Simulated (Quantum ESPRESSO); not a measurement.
Crystal: TlBr.

```
CELL_PARAMETERS angstrom
3.98000 0.00000 0.00000
0.00000 3.98000 0.00000
0.00000 0.00000 3.98000
ATOMIC_POSITIONS crystal
Tl 0.00000 0.00000 0.00000
Br 0.50000 0.50000 0.50000
```

Below is the output of Quantum ESPRESSO 7.5 for this cell. Logs are shortened: lines on timing, memory, paths and dates and some standing lists are left out, and cuts for length are marked.

```text
This program is part of the open-source Quantum ESPRESSO suite
     for quantum simulation of materials; please cite
         "P. Giannozzi et al., J. Phys.:Condens. Matter 21 395502 (2009);
         "P. Giannozzi et al., J. Phys.:Condens. Matter 29 465901 (2017);
         "P. Giannozzi et al., J. Chem. Phys. 152 154105 (2020);
     in publications or presentations arising from this work. More details at

     Message from routine setup:
     using ibrav=0 with symmetry is DISCOURAGED, use correct ibrav instead

     K-points division:     npool     =       2
     Subspace diagonalization in iterative solution of the eigenvalue problem:
     a serial algorithm will be used

     --------------------
     sticks:   dense  smooth     PW     G-vecs:    dense   smooth      PW
     Min         554     554    166                14056    14056    2276
     Max         555     555    167                14057    14057    2277
     Sum        1109    1109    333                28113    28113    4553

     Using Slab Decomposition

     bravais-lattice index     =            0
     lattice parameter (alat)  =       7.5211  a.u.
     unit-cell volume          =     425.4473 (a.u.)^3
     number of atoms/cell      =            2
     number of atomic types    =            2
     number of electrons       =        20.00
     number of Kohn-Sham states=           16
     kinetic-energy cutoff     =      62.0000  Ry
     charge density cutoff     =     248.0000  Ry
     scf convergence threshold =      4.0E-10
     mixing beta               =       0.5000
     number of iterations used =            8  plain     mixing
     Exchange-correlation= PBE
                           (   1   4   3   4   0   0   0)

     celldm(1)=   7.521110  celldm(2)=   0.000000  celldm(3)=   0.000000
     celldm(4)=   0.000000  celldm(5)=   0.000000  celldm(6)=   0.000000

     crystal axes: (cart. coord. in units of alat)
               a(1) = (   1.000000   0.000000   0.000000 )
               a(2) = (   0.000000   1.000000   0.000000 )
               a(3) = (   0.000000   0.000000   1.000000 )

     reciprocal axes: (cart. coord. in units 2 pi/alat)
               b(1) = (  1.000000  0.000000  0.000000 )
               b(2) = (  0.000000  1.000000  0.000000 )
               b(3) = (  0.000000  0.000000  1.000000 )

[... 50 lines left out ...]

     Dense  grid:    28113 G-vectors     FFT dimensions: (  40,  40,  40)

     Initial potential from superposition of free atoms

     starting charge      19.8784, renormalised to      20.0000
     Starting wfcs are random

     Self-consistent Calculation

     iteration #  1     ecut=    62.00 Ry     beta= 0.50
     Davidson diagonalization with overlap
     ethr =  1.00E-02,  avg # of iterations = 10.3

     Threshold (ethr) on eigenvalues was too large:
     Diagonalizing with lowered threshold

     Davidson diagonalization with overlap
     ethr =  3.79E-04,  avg # of iterations =  5.0

     total energy              =    -122.99535174 Ry
     estimated scf accuracy    <       0.06904597 Ry
[... 57 lines left out ...]
     iteration # 10     ecut=    62.00 Ry     beta= 0.50
     Davidson diagonalization with overlap
     ethr =  4.27E-12,  avg # of iterations =  3.2

     End of self-consistent calculation

          k = 0.0000 0.0000 0.0000 (  3431 PWs)   bands (ev):

    -8.1030  -4.4969  -4.4969  -4.3202  -4.3202  -4.3202   0.9608   4.3288
     4.3288   4.3288  12.6375  12.6375  12.8455  12.8455  12.8455  16.7573
[... 18 lines left out ...]
    -7.8100  -4.4464  -4.3718  -4.3548  -4.3392  -4.3280   0.6195   3.5308
     4.5042   4.8713   9.0136  10.7319  12.0060  14.2943  16.9573  17.0883

          k = 0.0000-0.5000-0.5000 (  3532 PWs)   bands (ev):

    -7.7530  -4.4242  -4.3634  -4.3634  -4.3236  -4.2691   1.8627   2.6996
     2.6996   4.9139  10.4925  10.4925  13.0036  13.3104  15.9629  16.1400

          k = 0.2500 0.2500 0.2500 (  3515 PWs)   bands (ev):
[... 6 lines left out ...]
    -7.7374  -4.4165  -4.3806  -4.3755  -4.3438  -4.3120   1.1456   3.5604
     4.2013   4.2281   9.1006   9.2605  11.4474  15.3791  15.6960  16.6283

          k = 0.2500-0.5000-0.5000 (  3492 PWs)   bands (ev):

    -7.6620  -4.4096  -4.4096  -4.3856  -4.3452  -4.2677   2.2680   3.1332
     3.1332   4.2485   9.0383   9.0383   9.7457  15.3220  17.4365  17.4365

          k =-0.5000-0.5000-0.5000 (  3544 PWs)   bands (ev):

    -7.5650  -4.4544  -4.4544  -4.4544  -4.2662  -4.2662   2.8557   3.7113
     3.7113   3.7113   7.7607   7.7607   7.7607  18.4432  18.4432  18.4432

     the Fermi energy is     6.5468 ev

!    total energy              =    -123.01519688 Ry
     estimated scf accuracy    <          1.6E-11 Ry
     smearing contrib. (-TS)   =      -0.00000000 Ry
     internal energy E=F+TS    =    -123.01519688 Ry

     The total energy is F=E-TS. E is the sum of the following terms:
     one-electron contribution =     -27.70315026 Ry
     hartree contribution      =      24.38988720 Ry
     xc contribution           =     -18.05693733 Ry
     ewald contribution        =    -101.64499650 Ry

     convergence has been achieved in  10 iterations

     Forces acting on atoms (cartesian axes, Ry/au):

     atom    1 type  1   force =     0.00000000    0.00000000    0.00000000
     atom    2 type  2   force =     0.00000000    0.00000000    0.00000000

     Total force =     0.000000     Total SCF correction =     0.000000

     Computing stress (Cartesian axis) and pressure

          total   stress  (Ry/bohr**3)                   (kbar)     P=       13.08
   0.00008890   0.00000000   0.00000000           13.08        0.00        0.00
   0.00000000   0.00008890   0.00000000            0.00       13.08        0.00
   0.00000000   0.00000000   0.00008890            0.00        0.00       13.08

=------------------------------------------------------------------------------=
   JOB DONE.
=------------------------------------------------------------------------------=
```

Task: Write the input and the command behind it.

Result: Single point with PBE, no spin polarisation. The files as run (others can give the same):

pw.in
```
&CONTROL
  calculation = 'scf'
  prefix = 'pwscf'
  outdir = './tmp'
  pseudo_dir = './pseudo'
  tprnfor = .true.
  tstress = .true.
  disk_io = 'nowf'
/
&SYSTEM
  ibrav = 0
  nat = 2
  ntyp = 2
  ecutwfc = 62
  nbnd = 16
  occupations = 'smearing'
  smearing = 'fd'
  degauss = 0.00367493
/
&ELECTRONS
  conv_thr = 4d-10
  electron_maxstep = 120
  mixing_beta = 0.5
/
ATOMIC_SPECIES
Tl   204.3800 Tl_ONCV_PBE-1.2.upf
Br    79.9040 Br_ONCV_PBE-1.2.upf
CELL_PARAMETERS angstrom
   3.9800000000    0.0000000000    0.0000000000
   0.0000000000    3.9800000000    0.0000000000
   0.0000000000    0.0000000000    3.9800000000
ATOMIC_POSITIONS crystal
Tl     0.0000000000    0.0000000000    0.0000000000
Br     0.5000000000    0.5000000000    0.5000000000
K_POINTS automatic
4 4 4 0 0 0
```

Potentials or basis: SG15 PBE 1.2.
Launch:
```console
$ OMP_NUM_THREADS=1 mpirun -n 4 pw.x -nk 2 -in pw.in > pw.out
```

Caveat: spin-orbit coupling is left out, which as a rule narrows the gap of such compounds by several tenths of an eV.

Time and hardware: a run of the PBE single point behind this (2 atoms in its input) took 8.6 s of wall time on 4 MPI ranks of AMD EPYC 7571. The host was shared, so the time is rough.
